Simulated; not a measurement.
# Straining Sr2Mg

Method: DFT PBE, scalar-relativistic, plane waves, PAW. (420 eV cutoff, 8×8×4 k-mesh, Gaussian smearing of 0.10 eV, no spin polarisation)

Reference structure (relaxed):

```
CELL_PARAMETERS angstrom
4.20983 0.00000 0.00000
0.00000 4.20983 0.00000
0.00000 0.00000 14.48710
ATOMIC_POSITIONS crystal
Sr 0.50000 0.50000 0.35748
Sr 0.00000 0.00000 0.14252
Sr 0.00000 0.00000 0.85748
Sr 0.50000 0.50000 0.64252
Mg 0.50000 0.50000 0.00000
Mg 0.00000 0.00000 0.50000
```

Deformation: all cell vectors scaled alike, the atoms relaxed, all within the symmetry that the strain leaves. Energies are extrapolated to zero smearing. Stress is positive in compression, on the Cartesian axes of the cell above. On this cell's mesh the reference holds a stress of up to 0.14 GPa.

Strains computed: -6.0, -4.0, -2.0, +2.0, +4.0, +6.0 %.

Problem. At which strain does the energy stand 33.2 meV/atom over the relaxed crystal with σxx = 2.30, σyy = 2.30, σzz = 2.66 GPa?

Solution. -4.0 %.

Wall times with 6 atoms in the input, where recorded: PBE single point, 15 s; PBE relaxation (6 runs), 36 to 57 s each. They ran on one thread (processor not recorded). This isn't a like-for-like benchmark. The program was a development build.
